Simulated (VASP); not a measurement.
AlPt: relaxation of cell and atoms with PBE

Crystal: AlPt.

```xyz
8
Lattice="4.8789 0.0000 0.0000 0.0000 4.8789 0.0000 0.0000 0.0000 4.8789" Properties=species:S:1:pos:R:3 pbc="T T T"
Pt    4.1224    3.1960    1.6829
Pt    3.1960    1.6829    4.1224
Pt    1.6829    4.1224    3.1960
Pt    0.7565    0.7565    0.7565
Al    0.7610    1.6785    3.2004
Al    1.6785    3.2004    0.7610
Al    3.2004    0.7610    1.6785
Al    4.1180    4.1180    4.1180
```

The cell is a database's computed one.

| Property | Result |
| --- | --- |
| Program | VASP 6.6.1 |
| Task | relaxation of cell and atoms |
| Functional | PBE |
| Potentials or basis | VASP PAW PBE potentials, release 64 (Pt, Al) |
| Cutoff | 600 eV |
| k mesh | 5 × 5 × 5 |
| Occupations | fermi-dirac, width 0.05 eV |
| Spin | no spin polarisation |
| Target pressure | 30 GPa |
| Further INCAR settings | ALGO = Normal; EDIFF = 1e-06; IBRION = 2; EDIFFG = -0.01; NSW = 40; ISIF = 3 |
| Target pressure | 30 GPa |

```
Relaxed volume                                         : 13.15 Å³/atom
Relaxed cell                                           : a = 4.721 Å, b = 4.721 Å, c = 4.721 Å, α = 90.00°, β = 90.00°, γ = 90.00°
Space group after relaxing (to 0.05 Å)                 : P2_13 (No. 198)
Energy change on relaxing (the enthalpy is what falls) : +136.6 meV/atom
Ionic steps                                            : 8
Pressure after relaxing                                : 30.0 GPa
Largest force after relaxing                           : 0.006 eV/Å
Band gap on the k mesh                                 : none (metal or under the smearing width)
```

Forces on the atoms (eV/Å):
```
Pt   0.003 -0.003  0.003
Pt  -0.003  0.003  0.003
Pt   0.003  0.003 -0.003
Pt  -0.003 -0.003 -0.003
Al   0.000  0.000  0.000
Al   0.000  0.000  0.000
Al   0.000  0.000  0.000
Al   0.000  0.000  0.000
```

Step by step:
```tsv
step	energy change (eV)	largest force (eV/Å)	pressure (GPa)	volume (Å³)
1	0.0000	0.0250	4.37	116.14
2	13.9263	0.5599	169.92	81.31
3	0.9143	0.1189	27.02	106.23
4	1.0429	0.1272	29.17	105.49
5	1.0943	0.1304	30.00	105.21
6	1.0946	0.0575	30.01	105.20
7	1.0961	0.0128	30.01	105.19
8	1.0929	0.0060	29.96	105.21
```

Final structure:
```yaml
crystal:
  lattice:
    - [4.72081, 0.00000, 0.00000]
    - [0.00000, 4.72081, 0.00000]
    - [0.00000, 0.00000, 4.72081]
  atoms:
    - { symbol: Pt, position: [0.84508, 0.65492, 0.34508] }
    - { symbol: Pt, position: [0.65492, 0.34508, 0.84508] }
    - { symbol: Pt, position: [0.34508, 0.84508, 0.65492] }
    - { symbol: Pt, position: [0.15492, 0.15492, 0.15492] }
    - { symbol: Al, position: [0.15475, 0.34525, 0.65475] }
    - { symbol: Al, position: [0.34525, 0.65475, 0.15475] }
    - { symbol: Al, position: [0.65475, 0.15475, 0.34525] }
    - { symbol: Al, position: [0.84525, 0.84525, 0.84525] }
```

Levels at points of the mesh, in eV from the Fermi level:
```tsv
k point	band 24	band 25	band 26	band 27	band 28	band 29
(0.00, 0.00, 0.00)	-1.94	-0.21	-0.21	-0.21	4.58	4.58
```

Run time: 8 min on 1 thread of AMD EPYC 7571 (shared host), peak memory 0.23 GiB.

Caveat: the cell is relaxed towards a set pressure, so the enthalpy falls and the energy may rise. Spin-orbit coupling is left out, which matters for the levels of Pt.
